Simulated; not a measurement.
The system is CsFe2As2.

```xyz
5
Lattice="-1.8358 1.8358 8.0064 1.8358 -1.8358 8.0064 1.8358 1.8358 -8.0064" Properties=species:S:1:pos:R:3 pbc="T T T"
Cs    0.0000    0.0000    0.0000
As    0.0000    0.0000    5.5143
As    0.0000    0.0000   10.4986
Fe    1.8358    0.0000    4.0032
Fe    0.0000    1.8358    4.0032
```

The cell is a database's computed one.

Alike in all runs: program unnamed; functional PBE; potentials or basis built-in PAW; cutoff 420 eV (not typed: the program's choice for these potentials); k mesh 10 × 10 × 10; occupations fermi-dirac, width 0.05 eV.

Starts and where they ended:

```tsv
start	free energy over the lowest (meV/atom)	net moment (μB)	site or absolute moments (μB)	gap
collinear spin, ferromagnetic start of up to 3 μB	0.0	2.11	Cs -0.01; As -0.08; Fe +1.20	none (metal or under the smearing width)
collinear spin, ferrimagnetic start of up to 3 μB	0.0	2.11	Cs -0.01; As -0.08; Fe +1.20	none (metal or under the smearing width)
no spin polarisation	39.5	-	-	none (metal or under the smearing width)
```

Allowing spin polarisation gains 40 meV/atom. A still lower state may exist.

Caveats: the starting moments weren't kept (some runs); forces of over 1 eV/Å show positions far from the minimum, so gaps and moduli don't describe the material at rest (some runs).

Run times: 3 timed runs behind this (PBE single point; inputs of 5 atoms) took 22 s to 2.7 min of wall time each, on 2 threads of Arm Neoverse V2. Launch command: `dft run input.yaml --threads 2 --pin off --max-ram 5632MiB --backend cpu --events-out ev --progress --plain --runs-dir out`. The hosts were shared, so the times are rough. The program was a development build.
